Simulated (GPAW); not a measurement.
Cu:

```xyz
1
Lattice="0.0000 1.8075 1.8075 1.8075 0.0000 1.8075 1.8075 1.8075 0.0000" Properties=species:S:1:pos:R:3 pbc="T T T"
Cu    0.0000    0.0000    0.0000
```

* Program: GPAW 26.7.0
* Task: relaxation of cell and atoms
* Functional: PBEsol
* Potentials or basis: PAW data sets generated in the run's folder for this functional
* Cutoff: 600 eV
* Basis: pw
* k mesh: 13 × 13 × 13
* Occupations: fermi-dirac, width 0.05 eV
* Spin: no spin polarisation

At the start: pressure -4.7 GPa; volume 11.81 Å³/atom.

Task: How do energy, volume and symmetry change on relaxing?

Result: Over 3 steps the energy falls by 5.0 meV/atom and the volume is 11.44 Å³/atom (-3.1 %); space group Fm-3m (No. 225, to 0.05 Å).

Step by step:
| step | energy change (eV) | largest force (eV/Å) | pressure (GPa) | volume (Å³) |
| --- | --- | --- | --- | --- |
| 1 | 0.0000 | 0.0000 | -4.74 | 11.81 |
| 2 | -0.0038 | 0.0000 | -2.56 | 11.63 |
| 3 | -0.0050 | 0.0000 | 0.13 | 11.44 |

Final structure:
```
Cu
1.0
     0.00000    1.78833    1.78833
     1.78833    0.00000    1.78833
     1.78833    1.78833    0.00000
Cu
1
Cartesian
  0.0000 0.0000 0.0000
```

Caveat: with this Cu data set, volumes or pressures lay over 1.5 % or 2 GPa off other programs in two to four cells of ten; the real-space grid changes only in steps as the cell moves.

The PBEsol cell relaxation behind this took 48 s (wall time) on one thread of Arm Neoverse N1. The host was shared with other jobs, which can slow a run.
